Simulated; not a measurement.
# Ti: the effect of functional

Ti:

```
CELL_PARAMETERS angstrom
0.00000 2.01638 2.01638
2.01638 0.00000 2.01638
2.01638 2.01638 0.00000
ATOMIC_POSITIONS crystal
Ti 0.00000 0.00000 0.00000
```

This isn't the form of Ti at room conditions, which is hcp.

The cell isn't the ideal one: volume scaled by 0.98.

Alike in all runs:

| Item | Value |
| --- | --- |
| Program | unnamed code |
| Task | single point |
| Potentials or basis | all-electron LAPW, scalar-relativistic |
| Basis error allowed | 0.001 eV/atom |
| k mesh | 11 × 11 × 11 |
| Occupations | fermi-dirac, width 0.05 eV |
| Spin | no spin polarisation |

One run gave: pressure 1.8 GPa. Which functional did it use?
A. LDA
B. PBEsol
C. r2SCAN

B.

```csv
functional,cutoff,pressure (GPa)
LDA,227 eV (chosen from the basis error),-2.9
PBEsol,227 eV (chosen from the basis error),1.8
r2SCAN,228 eV (chosen from the basis error),6.8
```

Wall time of the runs: PBEsol single point, 2.3 s; LDA single point, 2.5 s; r2SCAN single point, 3.3 s. They ran on one thread of AMD EPYC 7R13 (Zen 3). Each time covers all that its run computed. The hosts were shared, and the program was a development build.
